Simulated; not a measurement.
# CuO (Cccm): further runs, part 2 of 2

Earlier steps stand in the parts before.

## (4) Single point, LDA, 10.61 Å³/atom (volume scaled by 0.96)

The input, input.yaml:

```yaml
crystal:
  lattice:
    - [1.9640597285, -2.1244444051, 0.0]
    - [1.9640597285, 2.1244444051, 0.0]
    - [0.0, 0.0, 5.0862447552]
  atoms:
    - { symbol: Cu, position: [0.5, 0.0, 0.0] }
    - { symbol: Cu, position: [0.0, 0.5, 0.5] }
    - { symbol: O, position: [0.5, 0.5, 0.25] }
    - { symbol: O, position: [0.5, 0.5, 0.75] }
hamiltonian:
  xc: lda
  pseudopotentials: { kind: paw }
kpoints:
  mp_grid: { grid: [9, 9, 5] }
scf:
  occupations: { method: fermi_dirac, width: 0.05 }
output:
  forces: true
  stress: true
  eigenvalues: true
```

Run with:

```sh
$ dft run input.yaml --threads 2 --pin off --max-ram 5632MiB --backend cpu --events-out ev --progress --plain --runs-dir out
```

It took 2.5 s on 2 threads of Intel Xeon Platinum 8259CL at 2.50GHz (Skylake/Cascade Lake), shared host; peak memory 0.42 GiB.

The run converged. Its results:

- Free energy: -14219.3122 eV
- Pressure: -6.1 GPa
- Band gap on the k mesh: none (metal or under the smearing width)

Caveat: the pressure holds a Pulay correction of +0.9 GPa for the finite cutoff; the run has no spin polarisation; semilocal functionals often make such compounds metallic where correlation or magnetic order opens a gap, which also shifts bond lengths; the PAW data sets come from PBE, with cores solved anew for the run's functional, which leaves a small shift of forces and pressure.

## (5) Single point, LDA, 10.83 Å³/atom (volume scaled by 0.98)

input.yaml, as its differences from that of step 4:

```diff
@@ -2,5 +2,5 @@
   lattice:
-    - [1.9640597285, -2.1244444051, 0.0]
-    - [1.9640597285, 2.1244444051, 0.0]
-    - [0.0, 0.0, 5.0862447552]
+    - [1.977605396, -2.1390962088, 0.0]
+    - [1.977605396, 2.1390962088, 0.0]
+    - [0.0, 0.0, 5.1213234137]
   atoms:
@@ -21 +21,5 @@
   eigenvalues: true
+  write_density: true
+  write_potential: true
+  elf: true
+  volumetric_format: npy
```

Run with:

```sh
$ dft run input.yaml --threads 2 --pin off --max-ram 5632MiB --backend cpu --events-out ev --progress --plain --runs-dir out
```

It took 3.5 s on 2 threads of Intel Xeon Platinum 8259CL at 2.50GHz (Skylake/Cascade Lake), shared host; peak memory 0.43 GiB.

It converged, with:

* Free energy: -14219.2695 eV
* Pressure: -9.3 GPa
* Band gap on the k mesh: none (metal or under the smearing width)

Caveat: the pressure holds a Pulay correction of +0.9 GPa for the finite cutoff; the run has no spin polarisation; semilocal functionals often make such compounds metallic where correlation or magnetic order opens a gap, which also shifts bond lengths; the PAW data sets come from PBE, with cores solved anew for the run's functional, which leaves a small shift of forces and pressure.

## (6) Single point, LDA, 11.05 Å³/atom

input.yaml, as its differences from that of step 5:

```diff
@@ -2,5 +2,5 @@
   lattice:
-    - [1.977605396, -2.1390962088, 0.0]
-    - [1.977605396, 2.1390962088, 0.0]
-    - [0.0, 0.0, 5.1213234137]
+    - [1.990968, -2.15355, 0.0]
+    - [1.990968, 2.15355, 0.0]
+    - [0.0, 0.0, 5.155928]
   atoms:
@@ -21,5 +21 @@
   eigenvalues: true
-  write_density: true
-  write_potential: true
-  elf: true
-  volumetric_format: npy
```

Potentials or basis: built-in PAW.

Run with:

```sh
$ dft run input.yaml --threads 2 --pin off --max-ram 5632MiB --backend cpu --events-out ev --progress --plain --runs-dir out
```

Run time: 2.6 s. Hardware: 2 threads of Intel Xeon Platinum 8259CL at 2.50GHz (Skylake/Cascade Lake), shared host; peak memory 0.43 GiB.

The run converged. Its results:

- Free energy: -14219.2099 eV
- Pressure: -12.2 GPa
- Band gap on the k mesh: none (metal or under the smearing width)

Caveat: the pressure holds a Pulay correction of +0.9 GPa for the finite cutoff; the run has no spin polarisation; semilocal functionals often make such compounds metallic where correlation or magnetic order opens a gap, which also shifts bond lengths; the PAW data sets come from PBE, with cores solved anew for the run's functional, which leaves a small shift of forces and pressure.

## (7) Single point, LDA, 11.27 Å³/atom (volume scaled by 1.02)

input.yaml, as its differences from that of step 6:

```diff
@@ -2,5 +2,5 @@
   lattice:
-    - [1.990968, -2.15355, 0.0]
-    - [1.990968, 2.15355, 0.0]
-    - [0.0, 0.0, 5.155928]
+    - [2.0041536028, -2.1678123362, 0.0]
+    - [2.0041536028, 2.1678123362, 0.0]
+    - [0.0, 0.0, 5.1900742137]
   atoms:
```

Run with:

```sh
$ dft run input.yaml --threads 2 --pin off --max-ram 5632MiB --backend cpu --events-out ev --progress --plain --runs-dir out
```

Run time: 2.8 s. Hardware: 2 threads of Intel Xeon Platinum 8259CL at 2.50GHz (Skylake/Cascade Lake), shared host; peak memory 0.42 GiB.

It converged, with:

```
Free energy            : -14219.1354 eV
Pressure               : -14.7 GPa
Band gap on the k mesh : none (metal or under the smearing width)
```

Caveat: the pressure holds a Pulay correction of +0.8 GPa for the finite cutoff; the run has no spin polarisation; semilocal functionals often make such compounds metallic where correlation or magnetic order opens a gap, which also shifts bond lengths; the PAW data sets come from PBE, with cores solved anew for the run's functional, which leaves a small shift of forces and pressure.

## (8) Single point, LDA, 11.50 Å³/atom (volume scaled by 1.04)

input.yaml, as its differences from that of step 7:

```diff
@@ -2,5 +2,5 @@
   lattice:
-    - [2.0041536028, -2.1678123362, 0.0]
-    - [2.0041536028, 2.1678123362, 0.0]
-    - [0.0, 0.0, 5.1900742137]
+    - [2.0171679519, -2.1818894341, 0.0]
+    - [2.0171679519, 2.1818894341, 0.0]
+    - [0.0, 0.0, 5.2237769386]
   atoms:
@@ -21 +21,5 @@
   eigenvalues: true
+  write_density: true
+  write_potential: true
+  elf: true
+  volumetric_format: npy
```

Run with:

```sh
$ dft run input.yaml --threads 2 --pin off --max-ram 5632MiB --backend cpu --events-out ev --progress --plain --runs-dir out
```

Run time: 4.2 s. Hardware: 2 threads of Intel Xeon Platinum 8259CL at 2.50GHz (Skylake/Cascade Lake), shared host; peak memory 0.43 GiB.

Results (log left out):

| Item | Value |
| --- | --- |
| Free energy | -14219.0478 eV |
| Pressure | -17.0 GPa |
| Band gap on the k mesh | none (metal or under the smearing width) |

Caveat: the pressure holds a Pulay correction of +0.8 GPa for the finite cutoff; the run has no spin polarisation; semilocal functionals often make such compounds metallic where correlation or magnetic order opens a gap, which also shifts bond lengths; the PAW data sets come from PBE, with cores solved anew for the run's functional, which leaves a small shift of forces and pressure.

## (9) Single point, LDA, 11.72 Å³/atom (volume scaled by 1.06)

input.yaml, as its differences from that of step 8:

```diff
@@ -2,5 +2,5 @@
   lattice:
-    - [2.0171679519, -2.1818894341, 0.0]
-    - [2.0171679519, 2.1818894341, 0.0]
-    - [0.0, 0.0, 5.2237769386]
+    - [2.0300165018, -2.1957871937, 0.0]
+    - [2.0300165018, 2.1957871937, 0.0]
+    - [0.0, 0.0, 5.2570503003]
   atoms:
@@ -21,5 +21 @@
   eigenvalues: true
-  write_density: true
-  write_potential: true
-  elf: true
-  volumetric_format: npy
```

Potentials or basis: built-in PAW.

Run with:

```sh
$ dft run input.yaml --threads 2 --pin off --max-ram 5632MiB --backend cpu --events-out ev --progress --plain --runs-dir out
```

It took 3.3 s on 2 threads of Intel Xeon Platinum 8259CL at 2.50GHz (Skylake/Cascade Lake), shared host; peak memory 0.43 GiB.

The run converged. Its results:

```yaml
Free_energy: -14218.9483 eV
Pressure: -18.9 GPa
Band_gap_on_the_k_mesh: none (metal or under the smearing width)
```

Caveat: the pressure holds a Pulay correction of +0.8 GPa for the finite cutoff; the run has no spin polarisation; semilocal functionals often make such compounds metallic where correlation or magnetic order opens a gap, which also shifts bond lengths; the PAW data sets come from PBE, with cores solved anew for the run's functional, which leaves a small shift of forces and pressure.

## (10) Equation of state, LDA

This step only gathers the single runs of the series.

What came out:

```yaml
Equilibrium_volume: "10.26 Å³/atom (rough: see the caveat)"
Bulk_modulus_at_fixed_shape_and_positions: 194 GPa (rough)
```

Energy against volume, from the lowest point:
| volume (Å³/atom) | energy (meV/atom) |
| --- | --- |
| 10.390 | 0.00 |
| 10.611 | 5.92 |
| 10.832 | 16.60 |
| 11.053 | 31.49 |
| 11.274 | 50.13 |
| 11.496 | 72.04 |
| 11.717 | 96.89 |

Caveat: the minimum lies near or beyond the end of the volumes run; the cell was scaled at fixed shape and fractional positions, which overstates the stiffness of a crystal with free parameters, most of all of layers and chains; the run has no spin polarisation.

## (11) Band structure, r2SCAN

The input, input.yaml:

```yaml
crystal:
  lattice:
    - [1.990968, -2.15355, 0.0]
    - [1.990968, 2.15355, 0.0]
    - [0.0, 0.0, 5.155928]
  atoms:
    - { symbol: Cu, position: [0.5, 0.0, 0.0] }
    - { symbol: Cu, position: [0.0, 0.5, 0.5] }
    - { symbol: O, position: [0.5, 0.5, 0.25] }
    - { symbol: O, position: [0.5, 0.5, 0.75] }
hamiltonian:
  xc: r2scan
  pseudopotentials: { kind: paw }
kpoints:
  mp_grid: { grid: [9, 9, 5] }
  band_path:
    path:
      - [[0.0, 0.0, 0.0], [0.463677429, 0.463677429, 0.0], [0.0, 0.5, 0.0], [0.0, 0.5, 0.5], [0.463677429, 0.463677429, 0.5], [0.0, 0.0, 0.5], [0.0, 0.0, 0.0], [-0.5, 0.5, 0.0], [-0.463677429, 0.536322571, 0.0], [-0.463677429, 0.536322571, 0.5], [-0.5, 0.5, 0.5], [-0.5, 0.5, 0.0]]
      - [[0.0, 0.0, 0.5], [-0.5, 0.5, 0.5]]
    npoints: 14
scf:
  occupations: { method: fermi_dirac, width: 0.05 }
  n_extra_bands: 10
output:
  forces: true
  stress: true
  eigenvalues: true
  fatbands: false
  write_density: true
  write_potential: true
  elf: true
  volumetric_format: npy
```

Run with:

```sh
$ dft run input.yaml --threads 2 --pin off --max-ram 5632MiB --backend cpu --events-out ev --progress --plain --runs-dir out
```

It took 14 s on 2 threads of Intel Xeon Platinum 8259CL at 2.50GHz (Skylake/Cascade Lake), shared host; peak memory 0.59 GiB.

It converged, with:

- Free energy: -14397.2669 eV
- Pressure: -4.9 GPa
- Band gap on the k mesh: none (metal or under the smearing width)

Stress tensor (GPa, compression positive):
```
-3.91  0.00  0.00
 0.00 -5.25  0.00
 0.00  0.00 -5.47
```

Levels at the corners of the path, in eV from the Fermi level:
```csv
point,band 23,band 24,band 25,band 26,band 27,band 28
Γ,-2.49,-2.12,0.59,0.79,1.67,6.53
X,-1.53,-1.39,-1.38,1.16,2.60,7.35
S,-1.71,-1.67,0.24,0.49,4.01,6.30
R,-2.17,-1.91,-0.16,0.68,4.64,6.30
A,-1.59,-1.59,-0.45,-0.45,4.37,4.37
Z,-1.72,-1.72,0.14,0.14,3.77,3.77
Γ,-2.49,-2.12,0.59,0.79,1.67,6.53
Y,-1.55,-1.37,-1.31,1.18,2.45,7.56
X1,-1.53,-1.39,-1.38,1.16,2.60,7.35
A1,-1.59,-1.59,-0.45,-0.45,4.37,4.37
T,-1.56,-1.56,-0.46,-0.46,4.32,4.32
Y,-1.55,-1.37,-1.31,1.18,2.45,7.56
Z,-1.72,-1.72,0.14,0.14,3.77,3.77
T,-1.56,-1.56,-0.46,-0.46,4.32,4.32
```

Caveat: the run has no spin polarisation; semilocal functionals often make such compounds metallic where correlation or magnetic order opens a gap, which also shifts bond lengths; the PAW data sets come from PBE, with cores solved anew for the run's functional, which leaves a small shift of forces and pressure. With open d or f shells a metallic result of r2SCAN can be an artefact of self-interaction; +U or a hybrid may open a gap.

## (12) The runs side by side

| task | level | cutoff (eV) | points for each segment of the path | gap on the mesh (eV) | pressure (GPa) |
| --- | --- | --- | --- | --- | --- |
| band structure | LDA | 420 | 14 | none | -12.2 |
| equation of state | LDA | 420 | - | - | - |
| band structure | r2SCAN | 500 | 14 | none | -4.9 |

Alike in all rows: potentials or basis built-in PAW; no spin polarisation; cell as given; k mesh 9 × 9 × 5; smearing fermi-dirac 0.05 eV.

Caveats: the run has no spin polarisation; semilocal functionals often make such compounds metallic where correlation or magnetic order opens a gap, which also shifts bond lengths (some runs); the PAW data sets come from PBE, with cores solved anew for the run's functional, which leaves a small shift of forces and pressure (some runs); the minimum lies near or beyond the end of the volumes run (some runs); the cell was scaled at fixed shape and fractional positions, which overstates the stiffness of a crystal with free parameters, most of all of layers and chains (some runs).

Absolute energies hang on the potentials; compare differences alone.
